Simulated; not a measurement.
Li2CuO2 under changes of volume

One of the cells (9.802 Å³/atom); the others are scaled copies at fixed shape and fractional positions:

```xyz
5
Lattice="-1.4301 1.8272 4.6887 1.4301 -1.8272 4.6887 1.4301 1.8272 -4.6887" Properties=species:S:1:pos:R:3 pbc="T T T"
Cu    0.0000    1.8272    0.0000
O     0.0000    0.0000    6.0231
O     0.0000    0.0000    3.3543
Li    1.4301    0.0000    1.9983
Li    0.0000    1.8272    2.6904
```

| Item | Value |
| --- | --- |
| Program | unnamed code |
| Functional | PBE |
| Potentials or basis | built-in PAW |
| Cutoff | 420 eV (not typed: the program's choice for these potentials) |
| k mesh | 12 × 12 × 12 |
| Occupations | fermi-dirac, width 0.05 eV |
| Spin | no spin polarisation |

```tsv
volume (Å³/atom)	energy over the lowest point (meV/atom)	pressure (GPa)	largest force (eV/Å)
9.214	28.73	11.4	0.440
9.410	?	?	?
9.606	8.11	5.7	0.254
9.802	2.68	3.3	0.228
9.998	0.06	1.1	0.204
10.194	0.00	-0.9	0.181
10.390	2.24	-2.7	0.160
```

What does the run at 9.410 Å³/atom give?

Energy over the lowest point 16.68 meV/atom; pressure 8.4 GPa; largest force 0.316 eV/Å.

Worked out: A Birch-Murnaghan fit of order 3 (a polynomial in V^(-2/3)) to the other rows has its minimum at 10.10 Å³/atom with B0 = V·E''(V) = 102 GPa and B' = 4.3 at fixed shape and positions, which overstates the stiffness. It gives 16.68 meV/atom at 9.410 Å³/atom, against the run's 16.68, and -dE/dV = 8.4 GPa, against 8.4.

Energies are extrapolated to zero smearing.

Caveats: an odd number of electrons without spin polarisation forces a metal; a magnetic or distorted state may lie lower; the run has no spin polarisation.

Timing: 7 timed runs behind this (PBE single point; inputs of 5 atoms) took 9.9 to 16 s of wall time each (median 11 s), on one thread of Intel Xeon at 2.3 GHz. Launch command: `dft run input.yaml --threads 1 --pin off --max-ram 3584MiB --backend cpu --events-out ev --progress --plain --runs-dir out`. The hosts were shared with other jobs. The program was a development build.
